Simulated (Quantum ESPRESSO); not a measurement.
**ZnAg: equation of state with PBE**

Crystal: ZnAg.

```xyz
2
Lattice="3.1560 0.0000 0.0000 0.0000 3.1560 0.0000 0.0000 0.0000 3.1560" Properties=species:S:1:pos:R:3 pbc="T T T"
Ag    0.0000    0.0000    0.0000
Zn    1.5780    1.5780    1.5780
```

```
Program             : Quantum ESPRESSO 7.5
Task                : equation of state
Functional          : PBE
Potentials or basis : SSSP 1.3 efficiency PBE
Cutoff              : 816 eV
Density cutoff      : 5987 eV
k mesh              : 8 × 8 × 8
Occupations         : fermi-dirac, width 0.05 eV
Spin                : no spin polarisation
```

```yaml
Equilibrium_volume: 16.15 Å³/atom
Bulk_modulus: 92 GPa
Pressure_derivative_of_the_bulk_modulus: 5.5
```

Energy against volume, from the lowest point:
```
volume (Å³/atom)  energy (meV/atom)
          14.774              40.75
          15.089              23.09
          15.403              10.82
          15.717               3.31
          16.032               0.00
          16.346               0.39
          16.660               4.04
```

All runs of the series together: 2.6 min on 1 thread of Arm Neoverse V2, on a shared host.

PBE usually gives volumes a little too large and moduli too small. Zero-point motion and thermal expansion aren't in these numbers.
